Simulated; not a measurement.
Every step of a relaxation of Zr₂Cu

DFT, PBE, PAW with the program's default frozen-core files, scalar-relativistic; a Γ-centred 16×16×16 k mesh, Fermi–Dirac smearing of 0.05 eV, no spin polarisation. The run relaxes cell and atoms at a target pressure of 0 GPa.

Command: `dft run input.yaml --threads 1 --pin off --max-ram 3072MiB --backend cpu --events-out ev --progress --plain --runs-dir out` It took 2.1 min on 1 thread of Arm Neoverse V2, with other jobs on the host, peak memory 0.66 GiB.

```yaml
crystal:
  lattice:
    - [-1.6102, 1.6102, 5.5916]
    - [1.6102, -1.6102, 5.5916]
    - [1.6102, 1.6102, -5.5916]
  atoms:
    - { symbol: Zr, position: [0.34, 0.34, 0.0] }
    - { symbol: Zr, position: [0.66, 0.66, 0.0] }
    - { symbol: Cu, position: [0.0, 0.0, 0.0] }
kpoints:
  mp_grid: { grid: [16, 16, 16] }
scf:
  occupations: { method: fermi_dirac, width: 0.05 }
hamiltonian:
  xc: pbe
  pseudopotentials: { kind: paw }
output:
  forces: true
  stress: true
relax:
  f_tol: 0.005
  max_steps: 50
  cell: {}
```

Each step lists its free energy a cell above the last geometry, the pressure, the cell vectors (Å), and Cartesian positions (Å) with forces (eV/Å).

The first step:

```
step 1  dF = 66.83 meV  P = 1.83 GPa
  cell -1.6102 1.6102 5.5916  1.6102 -1.6102 5.5916  1.6102 1.6102 -5.5916
  Zr 0.0000 0.0000 3.8023   0.0000 0.0000 1.0001
  Zr 0.0000 0.0000 7.3809   0.0000 0.0000 -1.0001
  Cu 0.0000 0.0000 0.0000   0.0000 0.0000 0.0000
```

Where does the relaxation end, and by which steps?

After 5 geometries, with conventional a, b, c = 3.231, 3.231, 11.206 Å, at 19.494 Å³/atom (+0.85 % against the start) in space group I4/mmm, with a shortest distance of 2.864 Å. The further steps:
```
step 2  dF = 246.45 meV  P = -3.34 GPa  (not accepted)
  cell -1.6323 1.6323 5.7045  1.6323 -1.6323 5.7045  1.6323 1.6323 -5.7045
  Zr 0.0000 0.0000 4.0783   0.0000 0.0000 -1.4783
  Zr 0.0000 0.0000 7.3307   0.0000 0.0000 1.4783
  Cu 0.0000 0.0000 0.0000   0.0000 0.0000 0.0000
step 3  dF = 3.93 meV  P = -0.92 GPa
  cell -1.6197 1.6197 5.6169  1.6197 -1.6197 5.6169  1.6197 1.6197 -5.6169
  Zr 0.0000 0.0000 3.8981   0.0000 0.0000 -0.1895
  Zr 0.0000 0.0000 7.3358   0.0000 0.0000 0.1895
  Cu 0.0000 0.0000 0.0000   0.0000 0.0000 0.0000
step 4  dF = 0.04 meV  P = -0.09 GPa
  cell -1.6159 1.6159 5.6034  1.6159 -1.6159 5.6034  1.6159 1.6159 -5.6034
  Zr 0.0000 0.0000 3.8768   0.0000 0.0000 -0.0187
  Zr 0.0000 0.0000 7.3300   0.0000 0.0000 0.0187
  Cu 0.0000 0.0000 0.0000   0.0000 0.0000 0.0000
step 5  dF = 0.00 meV  P = 0.00 GPa
  cell -1.6154 1.6154 5.6029  1.6154 -1.6154 5.6029  1.6154 1.6154 -5.6029
  Zr 0.0000 0.0000 3.8752   0.0000 0.0000 0.0000
  Zr 0.0000 0.0000 7.3305   0.0000 0.0000 0.0000
  Cu 0.0000 0.0000 0.0000   0.0000 0.0000 0.0000
step 6  dF = -0.10 meV  P = 0.00 GPa  (same geometry on a basis chosen anew; earlier energies don't compare to the last digit)
  cell -1.6154 1.6154 5.6029  1.6154 -1.6154 5.6029  1.6154 1.6154 -5.6029
  Zr 0.0000 0.0000 3.8752   0.0000 0.0000 0.0000
  Zr 0.0000 0.0000 7.3305   0.0000 0.0000 0.0000
  Cu 0.0000 0.0000 0.0000   0.0000 0.0000 0.0000
```
